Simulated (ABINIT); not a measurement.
Crystal: SiS2.

```
S Si
1.0
    -2.78200    4.77250    2.77600
     2.78200   -4.77250    2.77600
     2.78200    4.77250   -2.77600
S Si
4 2
Direct
  0.38180 0.70880 0.09060
  0.61820 0.29120 0.90940
  0.88180 0.79120 0.67300
  0.11820 0.20880 0.32700
  0.25000 0.25000 0.00000
  0.75000 0.75000 0.00000
```

* Program: ABINIT 10.8.3 (patched build)
* Task: single point
* Functional: PBE
* Potentials or basis: JTH PAW PBE v2.0
* Cutoff: 544 eV
* k mesh: 7 × 7 × 7
* Occupations: fermi-dirac, width 0.05 eV
* Spin: no spin polarisation

On this cell: pressure 2.1 GPa; largest force 0.226 eV/Å; band gap on the k mesh 2.76 eV, indirect (least direct gap 3.12 eV).

The same run follows on a disturbed copy (atoms moved at random, drawn with an rms of 0.05 Å):

```
S Si
1.0
    -2.78200    4.77250    2.77600
     2.78200   -4.77250    2.77600
     2.78200    4.77250   -2.77600
S Si
4 2
Direct
  0.37612 0.70996 0.09359
  0.61924 0.29564 0.91242
  0.87996 0.79500 0.67132
  0.12150 0.20206 0.32015
  0.25765 0.25133 0.00535
  0.75618 0.75807 0.00390
```

**Question.** What changes?

**Answer.** The energy moves by +14.8 meV/atom; pressure 2.1 GPa; largest force 1.373 eV/Å; band gap on the k mesh 2.73 eV, indirect (least direct gap 3.05 eV).

Forces in eV/Å, atoms in the order of the input:
```
S   -0.404  0.557  0.220
S   -0.468  0.492  0.338
S    0.188  0.375  0.064
S    0.906  0.900 -0.070
Si  -0.041 -1.364  0.152
Si  -0.180 -0.959 -0.705
```

Stress tensor (GPa, compression positive):
```
 2.28  0.74 -0.33
 0.74  2.05 -0.01
-0.33 -0.01  2.02
```

Caveats: an odd mesh through Γ misses points on the zone boundary, where band edges often lie.

Of two timed runs behind this (PBE single point; inputs of 6 atoms), the shorter took 7.9 min of wall time and the longer 21 min, on one thread of Arm Neoverse V1. Launch command: `abinit run.abi > log 2>&1`. The hosts were shared with other jobs.
